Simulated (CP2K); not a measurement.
**TiPt under changes of volume**

One of the cells (16.261 Å³/atom); the others are scaled copies at fixed shape and fractional positions:

```
CELL_PARAMETERS angstrom
3.19200 0.00000 0.00000
0.00000 3.19200 0.00000
0.00000 0.00000 3.19200
ATOMIC_POSITIONS crystal
Pt 0.00000 0.00000 0.00000
Ti 0.50000 0.50000 0.50000
```

| Quantity | Value |
| --- | --- |
| Program | CP2K 2026.2 |
| Functional | PBE |
| Potentials or basis | POTENTIAL_UZH Pt GTH-PBE-q18, Ti GTH-PBE-q12; TZVP-MOLOPT-PBE-GTH basis |
| Density cutoff | 6123 eV |
| k mesh | 8 × 8 × 8 |
| Occupations | fermi-dirac, width 0.05 eV |
| Spin | no spin polarisation |

```tsv
volume (Å³/atom)	energy over the lowest point (meV/atom)	pressure (GPa)
15.286	23.95	10.5
15.611	7.62	5.9
15.936	0.00	1.7
16.261	0.35	-2.0
16.587	7.81	-5.3
16.912	?	?
17.237	41.08	-10.8
```

Problem. What does the run at 16.912 Å³/atom give?

Solution. Energy over the lowest point 21.62 meV/atom; pressure -8.2 GPa.

Worked out: A Birch-Murnaghan fit of order 3 (a polynomial in V^(-2/3)) to the other rows has its minimum at 16.08 Å³/atom with B0 = V·E''(V) = 183 GPa and B' = 4.4. It gives 21.59 meV/atom at 16.912 Å³/atom, against the run's 21.62, and -dE/dV = -8.3 GPa, against -8.2.

Energies are extrapolated to zero smearing.

Caveats: the basis of atomic orbitals isn't converged, which shifts pressures, moduli and gaps.

Run times: 7 timed runs behind this (PBE single point; inputs of 2 atoms) took 45 to 69 s of wall time each (median 55 s), on one thread of Arm Neoverse V2. Launch command: `OMP_NUM_THREADS=1 cp2k.psmp -i tipt_eos.inp -o tipt_eos.out`. The hosts were shared, so the times are rough.
